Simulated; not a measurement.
Will it converge? C

We look at C: a measured crystal structure (space group Fd-3m), with 2 atoms per cell. Source: COD entry 9012297, which need not be the ambient phase.

```yaml
crystal:
  lattice:
    - [0.00000, 1.78342, 1.78342]
    - [1.78342, 0.00000, 1.78342]
    - [1.78342, 1.78342, 0.00000]
  atoms:
    - { symbol: C, position: [0.50000, 0.50000, 0.50000] }
    - { symbol: C, position: [0.75000, 0.75000, 0.75000] }
```

Numbers behind element symbols give the atom's place in this list.

Level of theory: DFT, r2SCAN, PAW, plane waves, scalar-relativistic.

- Plane-wave cutoff: 500 eV
- k-point mesh: 12×12×12 (Γ-centred)
- Occupations: Fermi–Dirac smearing, 0.05 eV
- Spin: off

The starting density is a sum of atomic densities corrected by a trained network, so it is already close to self-consistency.

Gaps of semilocal functionals run low against measured ones.

Default run: converged in 6 iterations, with a gap of 4.37 eV on the k-mesh. The search for lower states is off, and runs that name a mixer don't switch to direct minimisation.

(1) What happens with k-point mesh 6x6x6 (limit 80 iterations)?

(2) What happens with cutoff in an unknown unit?

(3) What happens with negative β?

(4) Rank these settings by the iterations they needed, fewest first.
A. Broyden, β 0.5, history 3, no preconditioner
B. Broyden, β 0.5, preconditioner local Kerker
C. Anderson, β 1.0, backtracking line search
D. linear mixing, β 0.2, no preconditioner

Results:

(1) Converged in 6 iterations: free energy shifted by +5.0 meV/atom, pressure -2.4 GPa against -2.5.

(2) Input refused. YAML parse error: error: line 13 column 12: unknown unit factor `ev/atom` [...]

(3) Input refused. invalid value for `scf.mixing.beta`: must be finite and in (0, 1]; got -0.3

(4) C (3), A (5), B (6), D (25).
